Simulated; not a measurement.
Crystal: Na3Bi.

```
CELL_PARAMETERS angstrom
5.44800 -0.05448 0.00000
-2.77118 4.74535 0.00000
0.00000 0.00000 9.65500
ATOMIC_POSITIONS crystal
Bi 0.66667 0.33333 0.75000
Bi 0.33333 0.66667 0.25000
Na 0.66667 0.33333 0.41700
Na 0.33333 0.66667 0.91700
Na 0.66667 0.33333 0.08300
Na 0.33333 0.66667 0.58300
Na 0.00000 0.00000 0.75000
Na 0.00000 0.00000 0.25000
```

The cell isn't the ideal one: strained by -2 %.

A run of the program on this cell left the log below. Logs are shortened: lines on timing, memory, paths and dates and some standing lists are left out, and cuts for length are marked.

```text
Warning: output.stress: scf.convergence.dr2_threshold = 1e-7 eV (the SCF's general default) is looser than the 8e-10 eV advised for a printed stress (1e-10 eV for each atom of the cell: 8). What an SCF threshold leaves in a stress goes as its square root, and in the free energy as the threshold itself, and one threshold admits the most on a small cell: of the crystals measured, under no hybrid functional and no lock of the moments, on runs that ended without the residual-converged pass, on stresses that held no estimate of that error, the worst erred by over 100 MPa in a component at 1e-7 eV an atom and by under 5 at 1e-10. Every solve of this run answers to scf.convergence.dr2_threshold, and the tensor of one is reported: a single SCF on the reported geometry and on this run's grids (its basis.xc_grid and basis.ecutrho_ratio typed), with scf.convergence.dr2_threshold at 8e-10 eV or tighter, prints it and tightens no other solve. Else set scf.convergence.dr2_threshold to 8e-10 eV or tighter. The threshold is an SCF's pass mark: one that does not reach it within its budget of iterations ends unconverged, or closes short of it on a stop that the run arms, and scf.convergence.dr2_threshold's page says what that costs each kind of run
Warning: RAYON_NUM_THREADS=4 ignored (pool sized by the plan → 4); use --threads N
Engine: dft, aarch64-unknown-linux-gnu
Pseudopotentials: kind: paw
Pseudopotential: Bi, paw, valence charge 15, recommended cutoff 420 eV (normal), Bi.paw
Pseudopotential: Na, paw, valence charge 9, recommended cutoff 420 eV (normal), Na.paw
Functional definition: PBE
[... 86 lines left out ...]
  k-point 1: bands = ["-48.3005", "-48.2997", "-48.2976", "-48.2968", "-48.1065", "-48.1065", "-20.2363", "-20.2334", "-20.2329", "-20.2324", "-20.2310", "-20.2304", "-20.2163", "-20.2159", "-20.2138", "-20.2133", "-20.1968", "-20.1939", "-20.0640", "-20.0635", "-20.0184", "-20.0183", "-20.0156", "-20.0155", "-17.2759", "-17.2754", "-17.2617", "-17.2617", "-17.2606", "-17.2606", "-17.2601", "-17.2600", "-17.2588", "-17.2588", "-5.5238", "-5.4577", "1.9277", "2.6825", "3.8280", "3.8685", "3.9109", "3.9604", "4.8163", "5.3015", "7.3768", "7.5776", "7.6583", "7.6837", "7.7990", "7.9324", "9.2978"]
  k-point 2: bands = ["-48.3006", "-48.2989", "-48.2984", "-48.2967", "-48.1065", "-48.1065", "-20.2389", "-20.2370", "-20.2343", "-20.2304", "-20.2291", "-20.2283", "-20.2175", "-20.2172", "-20.2149", "-20.2120", "-20.1960", "-20.1918", "-20.0641", "-20.0631", "-20.0182", "-20.0182", "-20.0154", "-20.0154", "-17.2756", "-17.2748", "-17.2624", "-17.2623", "-17.2610", "-17.2609", "-17.2601", "-17.2601", "-17.2589", "-17.2588", "-5.4967", "-5.3857", "1.8793", "2.6125", "2.9075", "3.5644", "3.7157", "3.8733", "5.0791", "6.1539", "6.8824", "7.3101", "7.6083", "7.9840", "8.1337", "8.2487", "8.2929"]
  k-point 25: bands = ["-48.3001", "-48.2996", "-48.2977", "-48.2972", "-48.1065", "-48.1065", "-20.2388", "-20.2368", "-20.2350", "-20.2329", "-20.2295", "-20.2277", "-20.2173", "-20.2166", "-20.2144", "-20.2121", "-20.1945", "-20.1931", "-20.0636", "-20.0632", "-20.0180", "-20.0180", "-20.0151", "-20.0151", "-17.2747", "-17.2744", "-17.2632", "-17.2632", "-17.2615", "-17.2615", "-17.2602", "-17.2601", "-17.2589", "-17.2589", "-5.3938", "-5.3577", "2.0388", "2.0538", "2.8755", "3.0407", "3.2565", "3.5094", "5.7636", "6.0597", "6.9546", "7.0255", "7.5856", "7.6733", "8.1484", "8.4212", "8.8803"]
--- Relaxed structure (3 steps of the walk, 3 accepted, 0 SCFs on fresh bases) ---
  F+E_penalty+E_count = -33714.70251875 eV   max|allowed force component| = 3.093e-3 eV/Å
  atoms:
    - { symbol: Bi, position: [0.6714121284518324, 0.33321101946714793, 0.7499999999999999] }
    - { symbol: Bi, position: [0.32858787154816743, 0.6667889805328518, 0.24999999999999997] }
    - { symbol: Na, position: [0.6657828166522956, 0.3332739520042898, 0.4174381429470025] }
    - { symbol: Na, position: [0.3342171833477044, 0.6667260479957101, 0.9174381429470025] }
    - { symbol: Na, position: [0.6657828166522956, 0.3332739520042898, 0.08256185705299744] }
    - { symbol: Na, position: [0.3342171833477044, 0.6667260479957101, 0.5825618570529973] }
    - { symbol: Na, position: [0.0019192587302394452, -5.3833449622843336e-5, 0.7499999999999999] }
    - { symbol: Na, position: [-0.0019192587302394452, 5.383344962284332e-5, 0.24999999999999997] }
```

Write the input and the command behind it.

Relaxation of the atoms with PBE, no spin polarisation. The files as run (others can give the same):

input.yaml
```yaml
crystal:
  lattice:
    - [5.448, -0.05448, 0.0]
    - [-2.771181064, 4.7453463998, 0.0]
    - [0.0, 0.0, 9.655]
  atoms:
    - { symbol: Bi, position: [0.6666666667, 0.3333333333, 0.75] }
    - { symbol: Bi, position: [0.3333333333, 0.6666666667, 0.25] }
    - { symbol: Na, position: [0.6666666667, 0.3333333333, 0.417] }
    - { symbol: Na, position: [0.3333333333, 0.6666666667, 0.917] }
    - { symbol: Na, position: [0.6666666667, 0.3333333333, 0.083] }
    - { symbol: Na, position: [0.3333333333, 0.6666666667, 0.583] }
    - { symbol: Na, position: [0.0, 0.0, 0.75] }
    - { symbol: Na, position: [0.0, 0.0, 0.25] }
hamiltonian:
  xc: pbe
  pseudopotentials: { kind: paw }
kpoints:
  mp_grid: { grid: [5, 5, 3] }
scf:
  occupations: { method: fermi_dirac, width: 0.05 }
output:
  forces: true
  stress: true
  eigenvalues: true
  write_density: true
  write_potential: true
  elf: true
  volumetric_format: npy
relax:
  f_tol: 0.01
  max_steps: 40
```

Potentials or basis: built-in PAW.
Command:
```console
$ dft run input.yaml --threads 4 --pin off --max-ram 11264MiB --backend cpu --events-out ev --progress --plain --runs-dir out
```

Caveat: spin-orbit coupling is left out, which moves the levels of the heavy elements.

Time and hardware: the PBE relaxation behind this (8 atoms in its input) took 17 s of wall time on 4 threads of Arm Neoverse V1, with a peak memory of 0.75 GiB. The host was shared, and the program was a development build.
